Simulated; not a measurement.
The system is BiO.

```
CELL_PARAMETERS angstrom
1.99990 1.15464 3.12233
-1.99990 1.15464 3.12233
0.00000 -2.30928 3.12233
ATOMIC_POSITIONS crystal
Bi 0.00727 0.00727 0.00727
O 0.26773 0.26773 0.26773
```

The cell comes from a database or a generator and needn't be the stable form of this composition.

Base run:

```yaml
Program: an electronic-structure code
Functional: PBEsol
Potentials_or_basis: all-electron PAW datasets made for the crystal
Cutoff: 280 eV
Density_cutoff: 1120 eV
k_mesh: 8 × 8 × 8
Occupations: fermi-dirac, width 0.05 eV
Spin: no spin polarisation
```

Its results: pressure -2.9 GPa; largest force 0.035 eV/Å.

**Question.** After a change of settings the same cell gave: pressure -1.5 GPa; largest force 0.060 eV/Å. Which change was it?
A. k mesh from 8 × 8 × 8 to 6 × 6 × 6
B. potentials or basis from all-electron PAW datasets made for the crystal to all-electron LAPW, non-relativistic; cutoff from 280 eV to 295 eV; density cutoff from 1120 eV to 1182 eV
C. functional from PBEsol to PBE
D. functional from PBEsol to PBE; potentials or basis from all-electron PAW datasets made for the crystal to all-electron LAPW, scalar-relativistic; cutoff from 280 eV to 295 eV; density cutoff from 1120 eV to 1181 eV

**Answer.** B.

Caveats: an odd number of electrons without spin polarisation forces a metal; a magnetic or distorted state may lie lower; relativity is left out, which matters for the heavier elements (some runs).

Not every run made on this cell is shown here.

Run times: 10 timed runs behind this (inputs of 2 atoms) took 5 s to 5.2 min of wall time each (median 62 s), on 1 to 2 threads of various Arm Neoverse and Intel Xeon processors. Of these: PBEsol single point (2 runs), 5 to 51 s each on 1 to 2 threads; PBEsol band structure (2 runs), 73 to 75 s each on one thread; PBE single point, 79 s on one thread. This isn't a like-for-like benchmark. The hosts were shared with other jobs. The program was a development build.
